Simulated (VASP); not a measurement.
GaAgSe2:

```
CELL_PARAMETERS angstrom
-2.99605 2.99605 5.44150
2.99605 -2.99605 5.44150
2.99605 2.99605 -5.44150
ATOMIC_POSITIONS crystal
Ag 0.75000 0.25000 0.50000
Ag 0.00000 0.00000 0.00000
Se 0.16330 0.62500 0.03830
Se 0.87500 0.83670 0.46170
Se 0.58670 0.12500 0.96170
Se 0.37500 0.41330 0.53830
Ga 0.25000 0.75000 0.50000
Ga 0.50000 0.50000 0.00000
```

* Program: VASP 6.6.1
* Task: relaxation of cell and atoms
* Functional: rev-vdW-DF2
* Potentials or basis: VASP PAW PBE potentials, release 64 (Ag, Se, Ga)
* Cutoff: 580 eV
* k mesh: 6 × 6 × 6
* Occupations: tetrahedron
* Spin: no spin polarisation

At the start: pressure 2.6 GPa; volume 24.42 Å³/atom.

Q: Where does the relaxation end?

A: Over 15 steps the energy falls by 19.5 meV/atom and the volume is 25.23 Å³/atom (+3.3 %); space group I-42d (No. 122, to 0.05 Å).

Step by step:
```tsv
step	energy change (eV)	largest force (eV/Å)	pressure (GPa)	volume (Å³)
1	0.0000	0.7198	2.64	195.38
2	-0.1136	0.2478	-1.12	206.98
3	-0.1173	0.3146	-0.57	205.09
4	-0.1403	0.1934	-0.32	203.61
5	-0.1530	0.0221	0.09	201.63
6	-0.1531	0.0071	0.12	201.47
7	-0.1539	0.0106	-0.04	202.02
8	-0.1541	0.0259	-0.17	202.49
9	-0.1546	0.0271	-0.14	202.43
10	-0.1555	0.0294	-0.07	202.21
11	-0.1555	0.0303	-0.04	202.15
12	-0.1557	0.0182	0.00	201.99
13	-0.1557	0.0113	0.00	201.90
14	-0.1557	0.0021	0.09	201.71
15	-0.1557	0.0065	0.05	201.83
```

Final structure:
```
Ag Se Ga
1.0
    -3.00583    3.00583    5.58472
     3.00583   -3.00583    5.58472
     3.00583    3.00583   -5.58472
Ag Se Ga
2 4 2
Cartesian
  0.0000 3.0058 2.7924
  0.0000 0.0000 0.0000
  1.5029 -1.3490 4.1885
  1.3490 1.5029 6.9809
  1.5029 4.3549 -1.3962
  1.6568 1.5029 1.3962
  3.0058 0.0000 2.7924
  0.0000 0.0000 5.5847
```

Caveat: the PAW data sets were made with another functional, which shifts forces and pressure a little.

The rev-vdW-DF2 cell relaxation behind this (8 atoms in its input) took 55 min of wall time on one MPI rank of Intel Xeon 6975P-C (Granite Rapids). Launch command: `mpirun -np 1 vasp_std > vasp.out`. The host was shared, so the time is rough.
